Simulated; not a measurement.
Input and command of a calculation (plane waves; scalar-relativistic PAW potentials unless the input names others):

```yaml
crystal:
  lattice:
    - [3.0851652963, 0.0, 0.0]
    - [-1.5425826481, 2.6718315214, 0.0]
    - [0.0, 0.0, 2.8918960557]
  atoms:
    - { symbol: Hf, position: [0.3333333333, 0.6666666667, 0.5] }
    - { symbol: "N", position: [0.0, 0.0, 0.0] }
basis:
  ecutwfc: "80 eV"
kpoints:
  mp_grid: { grid: [18, 18, 14] }
hamiltonian:
  xc: r2scan
scf:
  occupations: { method: gaussian, width: 0.1 }
  max_iter: 80
output:
  forces: true
  eigenvalues: true
  stress: true
```

```bash
dft run input.yaml --threads 1 --pin off --max-ram 2560MiB --backend cpu --events-out ev --progress --plain --runs-dir out
```

Abridged log:
```
Basis set: ecut = 80 eV, 29 PW (Γ), exchange–correlation on 36×36×36 points (64 copies of the dense FFT grid, shifted against one another)
Bands: 20, of which v1, the nominal top of the filled ones, is band 16 counted from 1 (15 counted from 0)
Symmetry: 12 space group operations
k-points: 296 of 4536 (time reversal used)
SCF iter   1: F=—  HF=-15780.390820 eV  |F-HF|=—  |Δ(HF+E_count)|=         —  Δρ=1.79e0  dr2=6.04e2  dr2_τ=1.54e1  ethr=1.77e-3  ⟨swp⟩=1.0  Hψ=11460  notcnv=0
SCF iter   2: F=—  HF=-15368.792097 eV  |F-HF|=—  |Δ(HF+E_count)|=    4.12e2  Δρ=9.13e-1  dr2=1.62e2  dr2_τ=4.21e0  ethr=1.77e-3  ⟨swp⟩=3.1  Hψ=18154  notcnv=0  defer=108
SCF iter   3: F=—  HF=-15233.282823 eV  |F-HF|=—  |Δ(HF+E_count)|=    1.36e2  Δρ=2.86e-1  dr2=1.47e1  dr2_τ=2.07e-2  ethr=1.77e-3  ⟨swp⟩=3.2  Hψ=16604  notcnv=0  defer=97
SCF iter   4: F=—  HF=-15221.713057 eV  |F-HF|=—  |Δ(HF+E_count)|=    1.16e1  Δρ=3.66e-2  dr2=4.72e-1  dr2_τ=1.01e-2  ethr=1.77e-3  ⟨swp⟩=2.3  Hψ=14171  notcnv=0  defer=97
SCF iter   5: F=—  HF=-15221.549551 eV  |F-HF|=—  |Δ(HF+E_count)|=   1.64e-1  Δρ=1.11e-2  dr2=3.22e-2  dr2_τ=2.60e-3  ethr=1.52e-3  ⟨swp⟩=2.1  Hψ=9397  notcnv=0  defer=99
SCF iter   6: F=—  HF=-15221.525452 eV  |F-HF|=—  |Δ(HF+E_count)|=   2.41e-2  Δρ=2.37e-3  dr2=1.02e-3  dr2_τ=1.25e-5  ethr=1.04e-4  ⟨swp⟩=1.8  Hψ=7227  notcnv=0  defer=105
SCF iter   7: F=—  HF=-15221.524034 eV  |F-HF|=—  |Δ(HF+E_count)|=   1.42e-3  Δρ=6.11e-4  dr2=8.51e-5  dr2_τ=6.50e-7  ethr=3.30e-6  ⟨swp⟩=2.2  Hψ=7484  notcnv=0  defer=105
SCF iter   8: F=—  HF=-15221.523928 eV  |F-HF|=—  |Δ(HF+E_count)|=   1.06e-4  Δρ=1.70e-4  dr2=5.16e-6  dr2_τ=1.11e-7  ethr=2.74e-7  ⟨swp⟩=2.1  Hψ=6963  notcnv=0  defer=104
SCF iter   9: F=-15221.523920 eV  HF=-15221.523920 eV  |F-HF|=3.51e-8  |Δ(HF+E_count)|=   7.52e-6  Δρ=1.15e-5  dr2=4.16e-8  dr2_τ=1.08e-9  ethr=3.23e-10  ⟨swp⟩=4.8  Hψ=28577  notcnv=0
SCF 1 converged in 9 iterations: F = -15221.523920 eV  dr2 = 4.16e-8
SCF converged after 9 iterations
Free energy (F): -15221.523920 eV
Harris-Foulkes:  -15221.523920 eV  (|F-HF|=3.51e-8)
Internal energy: -15221.519596 eV  (E = F + TS)
E sigma→0 (E₀):  -15221.521758 eV
Entropy (-TS):   -0.004324 eV (-2.162 meV/atom)
Fermi energy:    23.613362 eV
--- Forces (eV/Å), atoms counted from 1 ---
  atom   1  Hf     0.00000000     0.00000000     0.00000000
  atom   2  N      0.00000000     0.00000000     0.00000000
--- Stress (GPa, compression-positive) ---
      199.494621       0.000000       0.000000
        0.000000     199.494621       0.000000
        0.000000       0.000000    -912.997673
  P = ⅓ Tr σ = -171.3361 GPa (-1713.361 kbar)
```

**Question.** Find the fault.

**Answer.** The fault is a cutoff far too low (basis.ecutwfc: 500 → "80 eV", the first being the value of the sound run). Setting it back cures it. The log, from which this was withheld above, says: «Warning: basis.ecutwfc = 80 eV is below the records' recommended 500 eV, and the density's cutoff is lower with it unless basis.ecutrho_ratio is high enough to keep the records' density cutoff: compare with a run at a higher cutoff» The run converged all the same, with an energy at zero smearing 449.7 eV/atom above the reference's, pressure -171.34 GPa, largest force 0.000 eV/Å, no gap on the mesh, so convergence alone doesn't show that an input is right. A reference run on usual settings, whose relaxation ended at this geometry, converged, and the end of its own relaxation has pressure 0.02 GPa, largest force 0.000 eV/Å, no gap on the mesh.

The run took 5.7 s on 1 thread of Intel(R) Xeon(R) Platinum 8488C (Sapphire Rapids), with other jobs on the host, peak memory 0.37 GiB.